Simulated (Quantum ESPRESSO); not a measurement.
Input of a Quantum ESPRESSO 7.5 run:

The input pw.in:

```
&CONTROL
  calculation = 'scf'
  prefix = 'pwscf'
  outdir = './tmp'
  pseudo_dir = './pseudo'
  tprnfor = .true.
  tstress = .true.
  disk_io = 'low'
/
&SYSTEM
  ibrav = 0
  nat = 2
  ntyp = 2
  ecutwfc = 55
  ecutrho = 440
  nbnd = 15
  occupations = 'smearing'
  smearing = 'fd'
  degauss = 0.00367493
/
&ELECTRONS
  conv_thr = 4d-10
  electron_maxstep = 120
  mixing_beta = 0.5
/
ATOMIC_SPECIES
Ir   192.2170 Ir_pbe_v1.2.uspp.F.UPF
Al    26.9815 Al.pbe-n-kjpaw_psl.1.0.0.UPF
CELL_PARAMETERS angstrom
   2.9945548500    0.0000000000    0.0000000000
   0.0000000000    2.9945548500    0.0000000000
   0.0000000000    0.0000000000    2.9945548500
ATOMIC_POSITIONS crystal
Ir     0.5000000000    0.5000000000    0.5000000000
Al     0.0000000000    0.0000000000    0.0000000000
K_POINTS automatic
9 9 9 0 0 0
```

The input pp_density.in:

```
&INPUTPP
  prefix = 'pwscf'
  outdir = './tmp'
  filplot = 'density.dat'
  plot_num = 0
/
&PLOT
  nfile = 1
  filepp(1) = 'density.dat'
  iflag = 3
  output_format = 6
  fileout = 'density.cube'
/
```

File pp_potential.in:

```
&INPUTPP
  prefix = 'pwscf'
  outdir = './tmp'
  filplot = 'potential.dat'
  plot_num = 11
/
&PLOT
  nfile = 1
  filepp(1) = 'potential.dat'
  iflag = 3
  output_format = 6
  fileout = 'potential.cube'
/
```

Potentials or basis: SSSP 1.3 efficiency PBE.

Command:

```bash
$ OMP_NUM_THREADS=1 pw.x -in pw.in > pw.out
$ OMP_NUM_THREADS=1 pp.x -in pp_density.in > pp_density.out
$ OMP_NUM_THREADS=1 pp.x -in pp_potential.in > pp_potential.out
```

Question: Predict the band gap on the k mesh.

Answer: None (metal or under the smearing width).

Question: Estimate the pressure.

Answer: 4.6 GPa.

The run has no spin-orbit coupling, so splittings on Ir are missing.

The PBE single point behind this (2 atoms in its input) needed 22 s of wall time on one thread of Arm Neoverse V1. The host was shared, so the time is rough.
